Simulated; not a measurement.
Level of theory: DFT PBE, scalar-relativistic, plane waves, PAW. All cells share a 420 eV cutoff and Γ-centred k meshes spaced at most about 0.3 Å⁻¹ (about 0.25 or finer for metals, 2π included). No spin polarisation.

Temperature and zero-point effects are left out.

Two forms of ScTaN₂ were relaxed alike.

A. Space group P4/mmm (No. 123), tetragonal, a = 3.143 Å, c = 4.406 Å. Around Sc lie 6 N at 2.20–2.22 Å, 8 Ta at 3.13 Å and 4 Sc at 3.14 Å; Ta is surrounded by 6 N at 2.20–2.22 Å, 8 Sc at 3.13 Å and 4 Ta at 3.14 Å; around N on its first site lie 2 Ta at 2.20 Å and 4 Sc at 2.22 Å; N on its second site has 2 Sc at 2.20 Å and 4 Ta at 2.22 Å.

B. Space group R-3m (No. 166), trigonal, a = 3.127 Å, c = 15.516 Å. Around Sc lie 6 N at 2.24 Å, 6 Sc at 3.13 Å and 6 Ta at 3.15 Å; around Ta lie 6 N at 2.20 Å, 6 Ta at 3.13 Å and 6 Sc at 3.15 Å; N has 3 Ta at 2.20 Å and 3 Sc at 2.24 Å.

Question: Which arrangement of the elements on these sites is preferred, and by what margin?

Answer: B is lower, by 40 meV/atom. The two share one framework of sites and differ in which element sits where. A has Sc and Ta ordered on rock salt sites, space group P4/mmm (No. 123), 10.9 Å³/atom and no gap on its mesh; B has Sc and Ta ordered on rock salt sites, space group R-3m (No. 166), 10.9 Å³/atom and no gap. Counting N atoms around Sc and Ta (those within 1.25 times the shortest such distance or 1.15 times the sum of covalent radii), A and B both have Sc 6, Ta 6. Both come from invented guesses. The lowest form computed isn't among them: it has space group P6_3/mmc (No. 194), 10.8 Å³/atom, is reached from a Materials Project cell and lies 123 meV/atom below the best shown.

These runs have no spin–orbit coupling, which can matter for Ta. Cells relaxed within their symmetry can be saddle points.
